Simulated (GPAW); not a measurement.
# TaS2 (P6_3/mmc) in GPAW: settings compared

One crystal, TaS2, is run at these levels: PBE+U, BEEF-vdW, C09-vdW; tasks: equation of state, band structure.

Program: GPAW 26.7.0. These are calculated values, not measurements. Logs are shortened: lines on timing, memory, paths and dates and some standing lists are left out, and cuts for length are marked. The log counts tension as positive stress, the text compression.

## (1) The structure

The structure is hexagonal, space group P6_3/mmc (No. 194). The conventional cell has a = 3.339 Å, b = 3.339 Å, c = 12.551 Å, α = 90.00°, β = 90.00°, γ = 120.00°. Around Ta (site symmetry -6m2) lie 6 S at 2.47 Å. S (site symmetry 3m) has 3 Ta at 2.47 Å as nearest neighbours.

The cell is a database's computed one.

## (2) Equation of state, PBE+U

File run.py:

```python
from ase.eos import EquationOfState
from ase.io import Trajectory, read
from ase.units import GPa
from gpaw import GPAW, PW

atoms = read('TaS2.xyz')

traj = Trajectory('eos.traj', 'w')
volumes, energies = [], []
for x in [0.94, 0.96, 0.98, 1.0, 1.02, 1.04, 1.06]:
    a = atoms.copy()
    a.set_cell(atoms.cell * x**(1 / 3), scale_atoms=True)
    calc = GPAW(mode=PW(600),
                xc='PBE',
                kpts={'size': (6, 6, 2), 'gamma': True},
                occupations={'name': 'fermi-dirac', 'width': 0.05},
                setups={'Ta': ':d,3.5'},
                nbands=45,
                convergence={'density': 1e-05, 'energy': 1e-05},
                maxiter=150,
                txt=f'eos-{x:.2f}.txt')
    a.calc = calc
    energies.append(a.get_potential_energy(force_consistent=True))
    volumes.append(a.get_volume())
    p = -a.get_stress()[:3].mean() / GPa
    calc.write(f'eos-{x:.2f}.gpw')
    traj.write(a)
    print(f'{x:.2f} {volumes[-1]:10.4f} A^3 {energies[-1]:14.6f} eV {p:9.3f} GPa', flush=True)

v0, e0, B = EquationOfState(volumes, energies, eos='birchmurnaghan').fit()
print(f'V0 = {v0:.4f} A^3, E0 = {e0:.6f} eV, B0 = {B / GPa:.2f} GPa')
```

File TaS2.xyz:

```xyz
6
Lattice="3.3385202152 0.0000000000 0.0000000000 -1.6692601076 2.8912433174 0.0000000000 0.0000000000 0.0000000000 12.5510734900" Properties=species:S:1:pos:R:3 pbc="T T T"
Ta     0.0000000000      0.0000000000      9.4133051175
Ta     0.0000000000      0.0000000000      3.1377683725
S     -0.0000000002      1.9274955450      4.6874145243
S      1.6692601078      0.9637477724     10.9629512693
S      1.6692601078      0.9637477724      7.8636589657
S     -0.0000000002      1.9274955450      1.5881222207
```

Potentials or basis: GPAW PAW data sets (gpaw-data 1.2.1), pw.

The run is started by

```sh
OMP_NUM_THREADS=1 python run.py
```

The log of the run:

```text
__  _  _
 | _ |_)|_||  |
 |__||  | ||/\| - 26.7.0

Input parameters:
  mode=PW(ecut=600.0),
  convergence={'density': 1e-05, 'energy': 1e-05},
  kpts=MonkhorstPack(size=(6, 6, 2), gamma=True),
  maxiter=150,
  nbands=45,
  occupations=Occupations(name='fermi-dirac', width=0.05),
  setups={'Ta': ':d,3.5'},
  xc=XC(name='PBE')

Diagonalizing LCAO Hamiltonian
Converting LCAO to pw mode

            S

       Ta
            S

         S

       Ta
         S

Atoms  # Å, Bohr magnetons
|   | symbol |         x |        y |         z |    initial magnetic moments |
|---|--------|-----------|----------|-----------|-----------------------------|
| 0 |     Ta |  0.000000 | 0.000000 |  9.221143 | ( 0.0000,  0.0000,  0.0000) |
| 1 |     Ta |  0.000000 | 0.000000 |  3.073714 | ( 0.0000,  0.0000,  0.0000) |
| 2 |      S | -0.000000 | 1.888148 |  4.591726 | ( 0.0000,  0.0000,  0.0000) |
| 3 |      S |  1.635184 | 0.944074 | 10.739155 | ( 0.0000,  0.0000,  0.0000) |
| 4 |      S |  1.635184 | 0.944074 |  7.703131 | ( 0.0000,  0.0000,  0.0000) |
| 5 |      S | -0.000000 | 1.888148 |  1.555702 | ( 0.0000,  0.0000,  0.0000) |

Unit cell  # Å
| periodic |         x |        y |         z |   lengths |     angles |
|----------|-----------|----------|-----------|-----------|------------|
|      yes |  3.270368 | 0.000000 |  0.000000 |  3.270368 |  90.000000 |
|      yes | -1.635184 | 2.832222 |  0.000000 |  3.270368 |  90.000000 |
|      yes |  0.000000 | 0.000000 | 12.294857 | 12.294857 | 120.000000 |

Number of symmetries: 12
Symmetry operations  # r_c * U_cc + t_c -> r_c
|    | kind |            matrix            |
|----|------|------------------------------|
|  0 |  σ   |  1, 1, 0,  0,-1, 0,  0, 0, 1 |
|  1 |  S6  |  1, 1, 0, -1, 0, 0,  0, 0,-1 |
|  2 |  E   |  1, 0, 0,  0, 1, 0,  0, 0, 1 |
|  3 |  C2  |  1, 0, 0, -1,-1, 0,  0, 0,-1 |
|  4 |  C2  |  0, 1, 0,  1, 0, 0,  0, 0,-1 |
|  5 |  C3  |  0, 1, 0, -1,-1, 0,  0, 0, 1 |
|  6 |  S6  |  0,-1, 0,  1, 1, 0,  0, 0,-1 |
|  7 |  σ   |  0,-1, 0, -1, 0, 0,  0, 0, 1 |
|  8 |  σ   | -1, 0, 0,  1, 1, 0,  0, 0, 1 |
|  9 |  i   | -1, 0, 0,  0,-1, 0,  0, 0,-1 |
| 10 |  C3  | -1,-1, 0,  1, 0, 0,  0, 0, 1 |
| 11 |  C2  | -1,-1, 0,  0, 1, 0,  0, 0,-1 |

BZ-sampling:
  Number of BZ points: 72
  Number of IBZ points: 14

  Monkhorst-Pack size: [6, 6, 2]
  Monkhorst-Pack shift: [0.08333333333333333, 0.08333333333333333, 0.25]

K-points  # in reciprocal-cell coordinates
|     |                                coordinates |     weight |
|-----|--------------------------------------------|------------|
|   0 | (  0.00000000,   0.00000000,   0.00000000) | 0.01388889 |
|   1 | (  0.00000000,   0.00000000,   0.50000000) | 0.01388889 |
|   2 | (  0.16666667,   0.00000000,   0.00000000) | 0.08333333 |
|   3 | (  0.16666667,   0.00000000,   0.50000000) | 0.08333333 |
|   4 | (  0.33333333,  -0.16666667,   0.00000000) | 0.08333333 |
|   5 | (  0.33333333,  -0.16666667,   0.50000000) | 0.08333333 |
|   6 | (  0.33333333,   0.00000000,   0.00000000) | 0.08333333 |
|   7 | (  0.33333333,   0.00000000,   0.50000000) | 0.08333333 |
|   8 | (  0.33333333,   0.33333333,   0.00000000) | 0.02777778 |
|   9 | (  0.33333333,   0.33333333,   0.50000000) | 0.02777778 |
| ... |                                            |            |
|  13 | (  0.50000000,   0.50000000,   0.50000000) | 0.04166667 |

Plane wave coefficients: 3842
Cutoff: 600.0 eV

Spin-components: 1 (collinear spins)
Bands:           45
Projectors:      32
Spin-degeneracy: 2
Datatype:        complex128

Parallelization:
  kpt:    1
  domain: 1
  band:   1

Density:
  Valence electrons: 50.0
  Components: 1
  Grid points: [20 20 70]
  Charge: 0.0  # |e|

Potential:
  Grid points: [20 20 70]

species:
  Ta:
    name:    Tantalum
    Z:       73.0
    valence: 13
    core:    60
    charge:  0.0  # [|e|]
    Hubbard: {U: 3.5,  # eV
              l: 2,
              scale: True}
    compensation charges:
      type: gauss
      rc: 0.42  # [Å]
      lmax: 2
    cutoffs:
      filter: 2.36  # [Å]
      core: 3.45  # [Å]
    projectors
    | kind |    occ | energy [eV] | rcut [Å] |
    |------|--------|-------------|----------|
    |   5s |  2.000 |     -72.790 |    1.365 |
    |   6s |  2.000 |      -5.429 |    1.365 |
    |   5p |  6.000 |     -39.427 |    1.349 |
    |   6p |  0.000 |      -1.396 |    1.349 |
    |   5d |  3.000 |      -3.603 |    1.307 |
    |    d |        |      23.609 |    1.307 |

    Using partial waves for Ta as LCAO basis

  S:
    name:    Sulfur
    Z:       16.0
    valence: 6
    core:    10
    charge:  0.0  # [|e|]
    compensation charges:
      type: gauss
      rc: 0.24  # [Å]
      lmax: 2
    cutoffs:
      filter: 1.77  # [Å]
      core: 1.66  # [Å]
    projectors
    | kind |    occ | energy [eV] | rcut [Å] |
    |------|--------|-------------|----------|
    |   3s |  2.000 |     -17.254 |    0.974 |
    |   3p |  4.000 |      -7.008 |    0.979 |
    |    s |        |       9.957 |    0.974 |
    |    p |        |      20.203 |    0.979 |
    |    d |        |       0.000 |    0.900 |

    Using partial waves for S as LCAO basis

Reference energy: -891775.362392  # eV

eigensolver:
  PPCG
  Converge bands: occupied
  niter=2

density mixing:
  MSR1-Mixer
  Pratt-step length: 0.05
  Maximum mixing coefficient: 0.75
  Old densities: 10
  SVD Regularization: 0.005
  Good broyden scale: 1.0
  Trust region scale: 1.0
  Backstep threshold: 4.0
  History deletion threshold: 6.0
  Fourier metric: weight=20.0, sigma=0.015

occupation numbers:
  Fermi-Dirac:
    width: 0.0500  # eV

poisson solver:
  ecut: 4800.0  # eV

xc functional:
  name: PBE with 2 nearest neighbor stencil

convergence criteria:
- Maximum integral of absolute [dens]ity change: 1e-05 electrons / valence electron
- Maximum [total energy] change in last 3 cyles: 1e-05 eV / valence electron
- Maximum integral of absolute [eigenst]ate change: 4e-08 eV^2 / valence electron
maximum number of iterations: 150

SCF iterations
|iter     | |      energy | eigst |  dens |
|---------|-|-------------|-------|-------|
|iter:   1| |  -35.752819 | +0.43 |       |
|iter:   2| |  -35.672799 | -1.24 | -1.06 |
|iter:   3| |  -34.803502 | -1.07 | -1.11 |
|iter:   4| |  -34.548810 | -1.84 | -1.38 |
|iter:   5| |  -34.472428 | -2.14 | -1.69 |
|iter:   6| |  -34.515458 | -3.10 | -2.11 |
|iter:   7| |  -34.481798 | -3.32 | -2.13 |
|iter:   8| |  -34.482109 | -4.86 | -2.81 |
|iter:   9| |  -34.482192c| -5.72 | -3.37 |
|iter:  10| |  -34.482191c| -6.56 | -3.98 |
|iter:  11| |  -34.482185c| -7.60c| -4.37 |
|iter:  12| |  -34.482182c| -7.60c| -4.84 |
|iter:  13| |  -34.482181c| -8.29c| -5.55c|

Converged in 13 steps
Energy contributions relative to reference atoms: (reference = -891775.362392)

Energy contributions:
  Kinetic:          63.592937
  Coulomb:         -63.595831
  Zero:              0.044689
  External:          0.000000
  Xc:              -34.494080
  Entropy:          -0.059791
  Spinorbit:         0.000000
  ----------------------------
  Free energy:     -34.512077
  Extrapolated:    -34.482181

dipole moment: (-11.767185, -20.381362, -0.000012)  # |e|*Ang

Fermi level: 7.530
Eigenvalues  # (at kpt = [0.000, 0.000, 0.000])
| band index |      eig [eV] | occ [0-2] |
|------------|---------------|-----------|
|          0 |       -60.981 |     2.000 |
|        ... |               |           |
|         16 |         4.818 |     2.000 |
|         17 |         4.818 |     2.000 |
|         18 |         4.829 |     2.000 |
|         19 |         5.937 |     2.000 |
|         20 |         5.937 |     2.000 |
|         21 |         5.959 |     2.000 |
|         22 |         5.959 |     2.000 |
|         23 |         6.906 |     2.000 |
|         24 |         8.396 |     0.000 |
|         25 |         9.477 |     0.000 |
|         26 |        10.697 |     0.000 |
|         27 |        10.697 |     0.000 |
|         28 |        10.845 |     0.000 |
|         29 |        10.845 |     0.000 |
|         30 |        11.055 |     0.000 |
|         31 |        11.055 |     0.000 |
|        ... |               |           |
|         44 |        19.708 |     0.000 |

No gap
No difference between direct/indirect transitions

Stress tensor  # eV/Ang^3
|         x |         y |         z |
|-----------|-----------|-----------|
| -0.086305 | -0.000000 |  0.000000 |
| -0.000000 | -0.086305 |  0.000000 |
|  0.000000 |  0.000000 | -0.100897 |

# Writing to eos-0.94.gpw (mode='')
```

stdout:

```text
0.94   113.8800 A^3     -34.512077 eV    14.607 GPa
0.96   116.3030 A^3     -34.706888 eV    11.064 GPa
0.98   118.7259 A^3     -34.850513 eV     7.854 GPa
1.00   121.1489 A^3     -34.947919 eV     4.945 GPa
1.02   123.5719 A^3     -35.003496 eV     2.310 GPa
1.04   125.9949 A^3     -35.021049 eV    -0.079 GPa
1.06   128.4178 A^3     -35.004166 eV    -2.242 GPa
V0 = 125.9800 A^3, E0 = -35.021040 eV, B0 = 118.34 GPa
```

It took 3.6 min on 1 thread of AMD EPYC 7R43 (Zen 3), shared host; peak memory 0.36 GiB.

Results:

| Item | Value |
| --- | --- |
| Equilibrium volume | 21.00 Å³/atom |
| Bulk modulus at fixed shape and positions | 118 GPa |
| Pressure derivative of the bulk modulus | 4.1 |

Energy against volume, from the lowest point:
```tsv
volume (Å³/atom)	energy (meV/atom)
18.980	84.83
19.384	52.36
19.788	28.42
20.191	12.19
20.595	2.93
20.999	0.00
21.403	2.81
```

Caveat: the k mesh is coarse (spacing up to 0.36 Å⁻¹), so the values aren't converged; the cell was scaled at fixed shape and fractional positions, which overstates the stiffness of a crystal with free parameters, most of all of layers and chains; this functional lacks dispersion, which binds the layers, so the pressure and a relaxed spacing across them are unreliable. Spin-orbit coupling is left out, which matters for the levels of Ta.

## (3) Band structure, BEEF-vdW, spin-orbit coupling, no magnetisation

File run.py:

```python
import numpy as np
from ase.dft.bandgap import bandgap
from ase.io import write
from ase.spacegroup import crystal
from gpaw import GPAW, PW
from gpaw.spinorbit import soc_eigenstates

# Ta 2b
# S 4f
atoms = crystal(['Ta', 'S'],
                basis=[[0.0, 0.0, 0.75],
                       [0.3333333333, 0.6666666667, 0.37346722]],
                spacegroup=194, setting=1,  # P6_3/mmc
                cellpar=[3.33852022, 3.33852022, 12.55107349, 90.0, 90.0, 120.0],
                primitive_cell=True)

calc = GPAW(mode=PW(600),
            xc={'name': 'BEEF-vdW', 'backend': 'libvdwxc'},
            kpts={'size': (6, 6, 2), 'gamma': True},
            occupations={'name': 'fermi-dirac', 'width': 0.05},
            nbands=45,
            convergence={'density': 1e-05, 'energy': 1e-05},
            maxiter=150,
            txt='gpaw.txt')
atoms.calc = calc
energy = atoms.get_potential_energy()
forces = atoms.get_forces()
calc.write('gs.gpw')
write('result.traj', atoms)
print(f'Energy: {energy:.6f} eV')
print('Forces (eV/A):')
print(forces.round(4))
print('Fermi level:', round(calc.get_fermi_level(), 4), 'eV')
print(f'Gap: {bandgap(calc)[0]:.4f} eV, direct: {bandgap(calc, direct=True)[0]:.4f} eV')

path = atoms.cell.bandpath('GMKGALHA,LM,KH', npoints=100, eps=1e-4)
bs_calc = calc.fixed_density(kpts=path, symmetry='off', nbands=70,
                             convergence={'bands': 'CBM+6.0', 'eigenstates': 1e-6}, txt='bands.txt')
bs = bs_calc.band_structure()
bs.write('bs.json')
print(f'Gap on the path: {bandgap(bs_calc)[0]:.4f} eV')

soc = soc_eigenstates(bs_calc, theta=90, phi=0)
np.savetxt('soc_bands.dat', soc.eigenvalues(), fmt='%.4f')
mesh = soc_eigenstates('gs.gpw', theta=90, phi=0)
np.savetxt('soc_mesh.dat', mesh.eigenvalues(), fmt='%.4f')
print('Fermi level with spin-orbit coupling:', round(mesh.fermi_level, 4), 'eV')
```

Potentials or basis: GPAW PAW data sets (gpaw-data 1.2.1), pw.

The run is started by

```sh
OMP_NUM_THREADS=1 python run.py
```

Wall time 2.8 min (1 thread of AMD EPYC 7R43 (Zen 3), shared host); peak memory 0.97 GiB.

It converged, with:

```yaml
Free_energy: -746.4763 eV
Largest_force: 0.436 eV/Å
Band_gap_along_the_path: none (metal or under the smearing width)
```

Forces in eV/Å, atoms in the order of the input:
```
Ta   0.000  0.000  0.000
Ta   0.000  0.000  0.000
S    0.000  0.000  0.436
S    0.000  0.000  0.436
S    0.000  0.000 -0.436
S    0.000  0.000 -0.436
```

Levels at the corners of the path, in eV from the Fermi level:
```tsv
point	band 44	band 45	band 46	band 47	band 48	band 49	band 50	band 51	band 52	band 53
Γ	-1.35	-1.33	-1.33	-0.50	-0.50	0.75	0.75	1.60	1.60	3.04
M	-1.44	-1.36	-1.36	-1.05	-1.05	-0.33	-0.33	-0.08	-0.08	3.36
K	-2.48	-1.84	-1.84	-1.79	-1.79	0.45	0.45	0.82	0.82	2.24
Γ	-1.35	-1.33	-1.33	-0.50	-0.50	0.75	0.75	1.60	1.60	3.04
A	-1.45	-1.34	-1.34	-1.34	-1.34	1.31	1.31	1.31	1.31	3.08
L	-1.64	-1.34	-1.34	-1.34	-1.34	-0.16	-0.16	-0.16	-0.16	3.37
H	-2.64	-1.82	-1.82	-1.76	-1.76	0.46	0.46	0.84	0.84	2.25
A	-1.45	-1.34	-1.34	-1.34	-1.34	1.31	1.31	1.31	1.31	3.08
L	-1.64	-1.34	-1.34	-1.34	-1.34	-0.16	-0.16	-0.16	-0.16	3.37
M	-1.44	-1.36	-1.36	-1.05	-1.05	-0.33	-0.33	-0.08	-0.08	3.36
K	-2.48	-1.84	-1.84	-1.79	-1.79	0.45	0.45	0.82	0.82	2.24
H	-2.64	-1.82	-1.82	-1.76	-1.76	0.46	0.46	0.84	0.84	2.25
```

Caveat: the k mesh is coarse (spacing up to 0.36 Å⁻¹), so the values aren't converged; spin-orbit coupling was added after a scalar SCF, so levels and gaps hold it while energy, forces, pressure and moments don't; this program's spin-orbit splittings come out too wide for heavy elements; the PAW data sets were made with another functional, which shifts forces and pressure a little.

(Continued in part 2 of 2.)
